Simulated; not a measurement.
Runs of the program on Mg2Ge. It takes space group Fm-3m (No. 225, cubic). Conventional cell: a = 6.378 Å, b = 6.378 Å, c = 6.378 Å, α = 90.00°, β = 90.00°, γ = 90.00°. Ge (site symmetry m-3m) has 8 Mg at 2.76 Å as nearest neighbours. Mg (site symmetry -43m) is surrounded by 4 Ge at 2.76 Å.

| level | cutoff (eV) | gap on the mesh (eV) | pressure (GPa) |
| --- | --- | --- | --- |
| PBE0 | 420 | 1.15 | -0.1 |
| r2SCAN50 | 500 | (a) | -1.2 |
| r2SCANh | 500 | 0.77 | -0.5 |
| HF | 420 | (b) | 3.0 |

Alike in all rows: task single point; potentials or basis built-in PAW; no spin polarisation; cell as given; k mesh 4 × 4 × 4; smearing fermi-dirac 0.05 eV; the mesh is coarse, so values aren't converged.

**Question.** Fill in the values left out.

**Answer.** (a) 2.26; (b) 4.97.

Caveats: all runs use coarse meshes; the PAW data sets come from PBE, with cores solved anew for the run's functional, which leaves a small shift of forces and pressure; the thresholds are loose for stress.

A k mesh can miss the band edges, and the runs leave out spin-orbit coupling on Ge.

Cost: 4 timed runs behind this (inputs of 3 atoms) took 13 to 19 s of wall time each, on 2 threads of Arm Neoverse V1 or Intel Xeon Platinum 8259CL (Skylake/Cascade Lake). Of these: HF single point, 13 s; r2SCAN50 single point, 19 s. This isn't a like-for-like benchmark. The hosts were shared with other jobs. The program was a development build.
